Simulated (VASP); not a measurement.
# GaSb: a run that fails (relaxation of the cell)

GaSb, P1 (no. 1), 2 atoms in the cell. PBE, relaxation of the cell; PAW potentials Sb, Ga_d (PBE set).

INCAR.step1:
```
SYSTEM = GaSb
PREC = Accurate
ENCUT = 400
EDIFF = 1E-7
ISMEAR = 0
SIGMA = 0.05
LREAL = .FALSE.
LASPH = .TRUE.
NELM = 100
ALGO = Normal
LWAVE = .FALSE.
LCHARG = .FALSE.
IBRION = 2
NSW = 4
ISIF = 3
EDIFFG = -0.01
POTIM = 0.5
KPAR = 4
```

INCAR.step3, as INCAR.step1 but for:
```
- IBRION = 2
- NSW = 4
- ISIF = 3
- EDIFFG = -0.01
- POTIM = 0.5
+ NSW = 0
+ ISIF = 2
```

KPOINTS:
```
k-points
0
Gamma
  6 6 6
```

POSCAR.step1:
```
GaSb
1.0
   -0.0128760000      3.1721100000      3.1518690000
    3.1280650000      0.0102170000      3.1287760000
    3.1229190000      3.1438700000      0.0153640000
Sb Ga
1 1
Direct
    0.7447670000      0.7545770000      0.7547590000
    0.0052330000     -0.0045770000     -0.0047590000
```

POSCAR.step3:
```
GaSb
1.0
   -0.0009022700      3.1142717711      3.1123178340
    3.1106369268      0.0023459311      3.1088834539
    3.1097288323      3.1100400802      0.0033339959
Sb Ga
1 1
Direct
    0.7492454758      0.7506548091      0.7507359921
    0.0007545242      0.9993451909      0.9992640079
```

Commands (each step's output is kept before the next begins):
```
cat potpaw_PBE.64/Sb/POTCAR potpaw_PBE.64/Ga_d/POTCAR > POTCAR
cp INCAR.step1 INCAR
cp POSCAR.step1 POSCAR
mpirun -np 4 vasp_std > vasp.out
cp CONTCAR POSCAR
mpirun -np 4 vasp_std > vasp.out
cp CONTCAR POSCAR
cp INCAR.step3 INCAR
cp POSCAR.step3 POSCAR
mpirun -np 4 vasp_std > vasp.out
```

OSZICAR:
```
N       E                     dE             d eps       ncg     rms          rms(c)
DAV:   1     0.700289931143E+02    0.70029E+02   -0.78244E+03  2928   0.144E+03
DAV:   2    -0.238462804331E+01   -0.72414E+02   -0.70590E+02  3162   0.275E+02
DAV:   3    -0.730493407765E+01   -0.49203E+01   -0.48915E+01  3592   0.667E+01
DAV:   4    -0.738912184807E+01   -0.84188E-01   -0.84132E-01  3335   0.970E+00
DAV:   5    -0.739137641780E+01   -0.22546E-02   -0.22545E-02  3805   0.140E+00    0.300E+00
DAV:   6    -0.735120450822E+01    0.40172E-01   -0.73572E-02  3939   0.464E+00    0.181E+00
DAV:   7    -0.734044130737E+01    0.10763E-01   -0.40910E-02  3275   0.181E+00    0.344E-01
[... 2 lines left out ...]
DAV:  10    -0.734202763121E+01   -0.69931E-04   -0.78374E-05  3490   0.607E-02    0.108E-02
DAV:  11    -0.734204491679E+01   -0.17286E-04   -0.30514E-05  3022   0.507E-02    0.418E-03
DAV:  12    -0.734204620162E+01   -0.12848E-05   -0.19505E-06  3460   0.106E-02    0.148E-03
DAV:  13    -0.734204591692E+01    0.28470E-06   -0.83957E-08  2164   0.229E-03    0.133E-04
DAV:  14    -0.734204594717E+01   -0.30250E-07   -0.21940E-08  2006   0.129E-03
   1 F= -.73420459E+01 E0= -.73418953E+01  d E =-.301269E-03
```

## What went wrong?

NSW stops the run before it has reached its goal. Cause: too few ionic steps. NSW ends the run before it has reached its goal, and VASP stops without an error.

Changes that mend it:
```
(steps 1 and 2)
- NSW = 4
+ NSW = 60
```

Run times: 3 timed runs behind this (inputs of 2 atoms; 1 unconverged or failed) lasted 2.1 to 41 min of wall time each, on 4 MPI ranks of Intel Xeon Platinum 8259CL (Skylake/Cascade Lake). Among them: PBE relaxation, 41 min. The hosts were shared, so the times are rough.
